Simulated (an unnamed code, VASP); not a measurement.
One calculation of AlPt2, two programs

```
Al Pt
1.0
     5.41251    0.00000    0.00000
     0.00000    4.07676    0.00000
     0.00000    0.00000    7.94356
Al Pt
4 8
Direct
  0.81190 0.75000 0.89690
  0.18810 0.25000 0.10310
  0.31190 0.75000 0.60310
  0.68810 0.25000 0.39690
  0.45454 0.75000 0.29056
  0.54546 0.25000 0.70944
  0.95454 0.75000 0.20944
  0.04546 0.25000 0.79056
  0.34121 0.75000 0.93086
  0.65879 0.25000 0.06914
  0.84121 0.75000 0.56914
  0.15879 0.25000 0.43086
```

Alike in both runs: task single point; functional PBE; k mesh 4 × 4 × 2; occupations gaussian, width 0.1 eV; no spin polarisation.

|  | VASP | unnamed code |
| --- | --- | --- |
| version | VASP 6.6.1 | unnamed code |
| potentials or method | VASP PAW PBE potentials, release 64 (Al, Pt) | scalar-relativistic, plane waves, PAW |
| plane-wave cutoff (eV) | 520 | 420 |
| valence electrons in the cell | 92 | 156 |

```csv
,VASP,unnamed code,unnamed code less VASP
gap on the k mesh at the Fermi level (eV),none,none,-
pressure (GPa),4.7,4.9,+0.22
largest component of the traceless stress (GPa),0.41,0.39,-0.017
rms of the force components (eV/Å),0.047,0.047,-0.0001
```

Atom by atom the forces differ by 0.002 eV/Å (rms over components). A gap of «none» marks a metal or a gap that the smearing closes. The two sets of potentials don't hold the same shells in valence.

Caveats: the k mesh is coarse (spacing up to 0.40 Å⁻¹), so the values aren't converged. Spin-orbit coupling is left out, which matters for the levels of Pt.

Time and hardware:

|  | VASP | unnamed code |
| --- | --- | --- |
| wall time | not given | 4.5 s |
| run on | 1 core | 4 threads |
| processor | Intel Xeon Platinum 8488C (Sapphire Rapids) | Arm Neoverse V1 |
| launch command | `mpirun -np 1 vasp_std > vasp.out` | `dft run input.yaml --threads 4 --pin off --max-ram 8192MiB --backend cpu --events-out ev --progress --plain --runs-dir out` |

Each time is that of a single run on a shared host, so it is rough. A time includes anything else that the run computed. The unnamed code was a development build.
